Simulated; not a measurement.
**VPt3 under changes of volume**

One of the cells (15.113 Å³/atom); the others are scaled copies at fixed shape and fractional positions:

```
Pt V
1.0
     1.38518    0.79973    9.09513
    -1.38518    0.79973    9.09513
     0.00000   -1.59947    9.09513
Pt V
3 1
Cartesian
  0.0000 0.0000 20.2965
  0.0000 0.0000 13.6427
  0.0000 0.0000 6.9889
  0.0000 0.0000 0.0000
```

The cell comes from a database or a generator and needn't be the stable form of this composition.

```yaml
Program: an electronic-structure code
Functional: PBE
Potentials_or_basis: built-in PAW
Cutoff: "420 eV (not typed: the program's choice for these potentials)"
k_mesh: 11 × 11 × 11
Occupations: fermi-dirac, width 0.05 eV
Spin: collinear spin, ferromagnetic start
Starting_moments: "[0.0, 0.0, 0.0, 2.0] μB"
```

```csv
volume (Å³/atom),energy over the lowest point (meV/atom),pressure (GPa),largest force (eV/Å)
14.206,?,?,?
14.509,15.58,9.7,0.219
14.811,2.76,4.0,0.134
15.113,0.00,-1.0,0.053
15.415,6.13,-5.4,0.024
15.718,20.12,-9.3,0.096
16.020,41.05,-12.7,0.166
```

Problem. What does the run at 14.206 Å³/atom give?

Solution. Energy over the lowest point 39.76 meV/atom; pressure 16.1 GPa; largest force 0.308 eV/Å.

Worked out: A Birch-Murnaghan fit of order 3 (a polynomial in V^(-2/3)) to the other rows has its minimum at 15.05 Å³/atom with B0 = V·E''(V) = 241 GPa and B' = 5.2 at fixed shape and positions, which overstates the stiffness. It gives 39.86 meV/atom at 14.206 Å³/atom, against the run's 39.76, and -dE/dV = 16.1 GPa, against 16.1.

Energies are extrapolated to zero smearing.

Caveats: the starting moments weren't kept.

Timing: 7 timed runs behind this (PBE single point; inputs of 4 atoms) needed 32 to 45 s of wall time each (median 35 s), on 2 threads of Arm Neoverse V1. Launch command: `dft run input.yaml --threads 2 --pin off --max-ram 5120MiB --backend cpu --events-out ev --progress --plain --runs-dir out`. The hosts were shared, and the program was a development build.
